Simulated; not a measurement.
Run on EuSe (Pm-3m) — free moments from the typed start

These are results of an electronic-structure code, DFT, PBEsol, PAW with the program's default frozen-core files, scalar-relativistic, not measurements.

Command: `dft run input.yaml --threads 1 --pin off --max-ram 3072MiB --backend cpu --events-out ev --progress --plain --runs-dir out`

```yaml
crystal:
  lattice:
    - [3.776022, 0.0, 0.0]
    - [0.0, 3.776022, 0.0]
    - [0.0, 0.0, 3.776022]
  atoms:
    - { symbol: Eu, position: [0.0, 0.0, 0.0], spin: 7.0 }
    - { symbol: Se, position: [0.5, 0.5, 0.5] }
magnetization:
  spin_polarized: true
kpoints:
  mp_grid: { grid: [9, 9, 9] }
scf:
  occupations: { method: fermi_dirac, width: 0.08 }
hamiltonian:
  xc: pbesol
  pseudopotentials: { kind: paw }
output:
  forces: true
  stress: true
  eigenvalues: true
  populations: true
  dos: { projected: true, de: 0.1, e_range: [-8, 5] }
  write_density: true
  write_potential: true
  elf: true
  volumetric_format: npy
```

The program prints:

```
Eu: projections on atomic orbitals take those of the free atom [Kr 4d10] 4f7 5s2 5p6 5d0 6s2, of charge +0.00 (hamiltonian.pseudopotentials.projection_atoms); the dataset's partial waves leave at most 1.0e-3 of an orbital's norm unspanned inside its sphere
Engine: dft
Pseudopotentials: kind: paw
Pseudopotential: Eu, paw, valence charge 17, recommended cutoff 420 eV (normal), Eu.paw
Pseudopotential: Se, paw, valence charge 16, recommended cutoff 420 eV (normal), Se.paw
Functional definition: PBEsol
  exchange = pbesol_x
  correlation = pbesol_c
Crystal: 2 atoms, lattice volume = 53.840 Å³
Basis set: ecut = 420 eV, 1021 PW (Γ), exchange–correlation on 54×54×54 points (8 copies of the dense FFT grid, shifted against one another)
Bands: 24, of which v1, the nominal top of the filled ones, is band 17 counted from 1 (16 counted from 0)
Symmetry: 48 space group operations
Space group: Pm-3m (ITA 221), of the structure as read, at distance tolerance 3.8e-5 Å
Magnetic group: BNS 221.92 (UNI 1594), of the structure as read, at distance tolerance 3.8e-5 Å
k-points: 35 of 729
Non-local potential: Eu, projectors of the file, l = 0: 3, l = 1: 2, l = 2: 2, l = 3: 3
Non-local potential: Se, projectors of the file, l = 0: 2, l = 1: 2, l = 2: 3, l = 3: 1
PAW form: soft (Blöchl's): semilocal exchange-correlation on the pseudo side does not see the compensation charge
PAW frozen core: Eu, regenerated for the run's functional, and the local potential with it (the file was generated under x = pbe(κ = 0.804, μ = 0.2195149727645171), c = pbe(β = 0.06672455060314922))
PAW frozen core: Se, regenerated for the run's functional, and the local potential with it (the file was generated under x = pbe(κ = 0.804, μ = 0.2195149727645171), c = pbe(β = 0.06672455060314922))
PAW one-centre angular grid: Eu, 590 points (default); XC on 64 Gauss nodes
PAW one-centre angular grid: Se, 590 points (default); XC on 64 Gauss nodes
Initial density: superposition of atomic densities (chi_scale 0.1, normalization cell)
Starting moments: Σ|m| = 7 μB on 1 of 2 sites
Initial wavefunctions: pseudopotential atomic-orbital guess
Functional: x = pbesol(κ = 0.804, μ = 0.12345679012345678), c = pbesol(β = 0.046)
iter 1 solved again at ethr=1.36e-3 eV; its pass at ethr=3.10e-3 eV (dr2=4.48e-1 eV) is discarded
SCF iter   1: F=—  HF=-14091.253641 eV  |F-HF|=—  |Δ(HF+E_count)|=         —  Δρ=3.86e-2 (↑3.86e-2 ↓2.03e-2)  dr2=4.48e-1  dr2_m=3.64e-1  M=6.949 μB ∫|m|=7.067 μB  β_m=0.30  ethr=1.36e-3  ⟨swp⟩=1.0  Hψ=8341  notcnv=0
Mixer restart at iter 1: flushing history
[...]
SCF iter  11: F=—  HF=-14092.183896 eV  |F-HF|=—  |Δ(HF+E_count)|=   6.96e-7  Δρ=1.49e-5 (↑1.49e-5 ↓4.41e-6)  dr2=9.05e-8  dr2_m=2.97e-8  M=6.999 μB ∫|m|=7.154 μB  β_m=0.97  ethr=8.08e-9  ⟨swp⟩=2.6  Hψ=2794  notcnv=0  defer=5
iter 12 met the thresholds in force, and the SCF goes on: an eigenvalue changes by 1.65 meV, over its tolerance of 0.50 meV (output.eigenvalues, Limitations)
SCF iter  12: F=-14092.183896 eV  HF=-14092.183896 eV  |F-HF|=7.78e-8  |Δ(HF+E_count)|=   1.46e-7  Δρ=1.37e-5 (↑1.37e-5 ↓1.13e-6)  dr2=8.21e-8  dr2_m=2.28e-8  M=6.999 μB ∫|m|=7.154 μB  β_m=0.98  ethr=2.74e-10  ⟨swp⟩=7.8  Hψ=11702  notcnv=0
SCF iter  13: F=-14092.183896 eV  HF=-14092.183896 eV  |F-HF|=7.02e-10  |Δ(HF+E_count)|=   8.71e-9  Δρ=1.38e-6 (↑1.38e-6 ↓2.24e-7)  dr2=8.46e-10  dr2_m=2.42e-10  M=6.999 μB ∫|m|=7.154 μB  ethr=2.49e-10  ⟨swp⟩=6.5  Hψ=9221  notcnv=0
SCF 1 converged in 13 iterations: F = -14092.183896 eV  dr2 = 8.46e-10
  greatest PAW one-centre occupation: 1.000 electrons in one spin orbital (limit 2), on the Eu atom at site 0 (counted from 0), in its partial waves of l = 0
SCF converged after 13 iterations
an eigenvalue changed by more than its tolerance at an iteration that met the thresholds in force, so the SCF went on 1 time: the last check found none over its tolerance
Magnetization: 6.9993 μB (19.9997 up, 13.0003 down)
Absolute magnetization: 7.1498 μB (∫|ρ↑−ρ↓|, with the PAW one-centre terms)
Spin contamination: 0.0144 ħ² per cell (⟨S²⟩ above its minimum at these occupations)
Per-site moments (μB) at R_I (Å): [(6.865703632746051, 1.3489290281151811), (-0.07083384828079399, 1.3489290281151811)]
Free energy (F): -14092.183896 eV
Harris-Foulkes:  -14092.183896 eV  (|F-HF|=7.02e-10)
Internal energy: -14092.151406 eV  (E = F + TS)
E sigma→0 (E₀):  -14092.167651 eV
Entropy (-TS):   -0.032490 eV (-16.245 meV/atom)
Fermi energy:    11.723053 eV
--- Per-component energies (eV) ---
  E_band       = -333.313145
  E_kinetic    = 470.459192
  E_local      = -4084.875043  (includes V_loc(G=0)·N_el)
  E_nonlocal   = -116.105919
  E_hartree    = 1852.599524
  E_xc         = -279.993429
  E_vxc        = -301.441445  (∫ρ·V_xc dr)
  E_paw        = -8155.601724  (= ΣΔE_a)
  E_vpaw       = -6.547210  (= ΣTr[D̂ρ^β])
  E_aug_tail   = -0.000603  (compensation charges beyond the density's cutoff)
  E_ewald      = -3780.228686
  E_core_change = 1.595282  (= ΣΔE_core)
  E_smearing   = -0.032490  (= −TS)
  E_closure    = -0.000000  (closes the sum)
  Σ components = -14092.183896   (vs F -14092.183896, Δ=0.00e0)
--- Forces (eV/Å), atoms counted from 1 ---
  atom   1  Eu    -0.00000000     0.00000000    -0.00000000
  atom   2  Se     0.00000000    -0.00000000    -0.00000000
  max |Σ_I F_I| component: 2.66e-30 eV/Å
--- Stress (GPa, compression-positive) ---
       -4.549157       0.000000       0.000000
        0.000000      -4.549157       0.000000
        0.000000       0.000000      -4.549157
  P = ⅓ Tr σ = -4.5492 GPa (-45.492 kbar)
--- Band table (eV; the first three rows and the last of 70) ---
  k-point 0 ↑: bands = ["-35.9102", "-35.9102", "-35.9102", "-35.9080", "-35.9080", "-29.9173", "-8.5635", "-8.5635", "-8.5635", "-1.7874", "9.8868", "9.8868", "9.8868", "11.1503", "11.1503", "11.2458", "11.2458", "11.2458", "11.3476", "11.5959", "11.5959", "11.5959", "12.3063", "15.7375"]
  k-point 1 ↑: bands = ["-35.9103", "-35.9103", "-35.9102", "-35.9080", "-35.9079", "-29.9153", "-8.6131", "-8.5592", "-8.5592", "-1.7056", "9.0744", "9.8559", "9.8559", "11.1406", "11.1987", "11.2498", "11.2498", "11.3307", "11.3433", "11.5573", "11.5573", "11.8980", "13.1103", "15.7870"]
  k-point 2 ↑: bands = ["-35.9103", "-35.9103", "-35.9102", "-35.9080", "-35.9077", "-29.9100", "-8.7351", "-8.5481", "-8.5481", "-1.4921", "7.8479", "9.7712", "9.7712", "11.1332", "11.2092", "11.2586", "11.2586", "11.3324", "11.4723", "11.4723", "11.5454", "12.7422", "14.4322", "15.9174"]
  k-point 34 ↓: bands = ["-35.9230", "-35.9230", "-35.9230", "-35.9196", "-35.9196", "-26.7772", "-6.5238", "-6.5195", "-6.5195", "-0.6574", "7.3282", "7.3282", "7.4383", "15.3535", "15.5354", "15.5354", "15.9894", "16.0452", "16.0486", "16.0486", "16.2592", "16.4653", "16.4653", "18.4311"]
--- Löwdin populations: 2 sites ---
  site symbol       q [e]    m [muB]
     0     Eu     16.7219     7.0873
     1     Se     16.2390    -0.0975
  spilling = 0.001185 (of n_electrons = 33.000000)
```

populations.tsv:

```
# site	symbol	l	j	q_up	q_dn
# orbitals = lowdin
# n_electrons = 33.000000
# spilling = 0.001185
# projection_atom_Eu: [Kr 4d10] 4f7 5s2 5p6 5d0 6s2
0	Eu	0_5S	-	0.969308	0.971067
0	Eu	0_6S	-	0.231529	0.192232
0	Eu	1_5P	-	2.985723	2.978713
0	Eu	2_5D	-	0.861099	0.644478
0	Eu	3_4F	-	6.856966	0.030791
1	Se	0_4S	-	0.841146	0.840410
1	Se	1_4P	-	2.229679	2.327885
1	Se	2_3D	-	4.999945	4.999931
```

Site moments (μB): Eu1 6.87, Se2 -0.07. Cell moment 7.00 μB.

The magnetic group in the log treats spin as a scalar label, without spin–orbit coupling.

The PAW files were made with PBE; the program remakes their cores once for the run's functional and then keeps them frozen. Without U a semilocal functional puts the f levels too near the Fermi level, which can change moments and the order of magnetic states; site and cell moments are spin moments. Spin–orbit coupling is left out although heavy atoms are present. With open f shells a run can end in a state that isn't the lowest. None of this fixes the real material's magnetic order: only patterns that fit the cell were computed, at zero temperature, with a functional that can overstate moments.

It took 12 s on 1 thread of Arm Neoverse V2, on a shared host, peak memory 0.42 GiB.
